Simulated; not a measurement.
## BaFeO₃: relaxed-ion elastic tensor

Computed with DFT PBE, scalar-relativistic, plane waves, PAW. Settings: 420 eV plane-wave cutoff, Γ-centred 10×10×10 mesh, Gaussian smearing of 0.20 eV. Collinear spin, site moments 0.0, 2.8, 0.2, 0.2, 0.2 μB.

Equilibrium structure at this level:
```xyz
5
Lattice="3.9485 0.0000 0.0000 0.0000 3.9485 0.0000 0.0000 0.0000 3.9485" Properties=species:S:1:pos:R:3 pbc="T T T"
Ba    0.0000    0.0000    0.0000
Fe    1.9743    1.9743    1.9743
O     1.9743    1.9743    0.0000
O     0.0000    1.9743    1.9743
O     1.9743    0.0000    1.9743
```

It was relaxed at this level from a cell as deposited in COD. In a metal, frequencies and elastic constants depend on the k mesh and the smearing, soft modes and shear constants most. Spin–orbit coupling is left out, which matters for heavy elements.

(1) Give the relaxed-ion elastic constants (GPa, Voigt order xx yy zz yz xz xy, on the Cartesian axes of the cell above).

(2) Is the crystal stable against homogeneous strain?

(3) And the moduli of a polycrystal (Hill averages)?

## Answers

(1)
C11 = 221.9, C12 = 97.5, C13 = 97.5, C22 = 221.9, C23 = 97.5, C33 = 221.9, C44 = 110.8, C55 = 110.8, C66 = 110.8 GPa; the others vanish.

(2) Yes: the least eigenvalue of the tensor is 110.8 GPa.

(3) B = 139 GPa, G = 88 GPa, E = 218 GPa, ν = 0.24.

Time and hardware: the PBE elastic-constant run behind this (5 atoms in its input) needed 3.3 min on one thread of Intel Xeon at 2.7 GHz, with a peak memory of 0.82 GiB. Command: `dft run input.yaml --threads 1 --pin off --max-ram 2560MiB --backend cpu --events-out ev --progress --plain --runs-dir out`. The host was shared with other jobs. The program was a development build.
